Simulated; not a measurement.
# Perturbing SiMo3

Base: a structure deposited in the COD, whose atoms a relaxation with PBE at fixed cell left in place.

```
Si Mo
1.0
     4.89300    0.00000    0.00000
     0.00000    4.89300    0.00000
     0.00000    0.00000    4.89300
Si Mo
2 6
Direct
  0.00000 0.00000 0.00000
  0.50000 0.50000 0.50000
  0.25000 0.00000 0.50000
  0.50000 0.75000 0.00000
  0.75000 0.00000 0.50000
  0.50000 0.25000 0.00000
  0.00000 0.50000 0.75000
  0.00000 0.50000 0.25000
```

Atoms are numbered from 1 in the order listed; like atoms form one site, named after its first atom.

Computed with an electronic-structure code: DFT, PBE, plane waves and PAW, scalar-relativistic, 420 eV cutoff, Γ-centred 10×10×10 k-points, Fermi–Dirac smearing 0.05 eV.

Gradients in 10²¹ V/m²:

| site | atoms | V_zz base | η base | V_zz variant | η variant |
| --- | --- | --- | --- | --- | --- |
| Si | 1, 2 | 0.00 | – | 0.84 | 0.02 |
| Mo3 | 3, 4, 5, 6 | 3.91 | 0.00 | 3.23 | 0.77 |
| Mo7 | 7, 8 | 3.91 | 0.00 | 2.08 | 0.00 |

Problem. Which change was made?
A. volume scaled by 1.06, ions relaxed
B. z compressed by 1 %, ions relaxed
C. z stretched by 3 %, ions relaxed
D. volume scaled by 0.98, ions relaxed

Solution. C. It leaves 3 symmetry-distinct sites where the base has 2; another option leaves as many, so the size and sign of the changes have to decide. The largest change of V_zz is on Mo7, from 3.91 to 2.08. In per cent, |V_zz| changes by -47 to -17 on Mo (all sites that start above 2). Where |V_zz| stays above 0.1, η moves most on Mo3, from 0.00 to 0.77.

The run finds no gap above 0.1 eV (a metal, or nearly one), so the gradients can move by 10 % or more with the k-mesh. Without spin–orbit coupling (the program notes it for Mo) the gradients can shift by some per cent, and by up to a factor of two, as the program warns.

Time and hardware: 5 timed runs behind this (inputs of 8 atoms) needed 15 to 59 s of wall time each (median 16 s), on one thread of Intel Xeon 6975P-C (Granite Rapids). Launch command: `dft run input.yaml --threads 1 --pin off --max-ram 3072MiB --backend cpu --events-out ev --progress --plain --runs-dir out`. The hosts were shared, and the program was a development build.
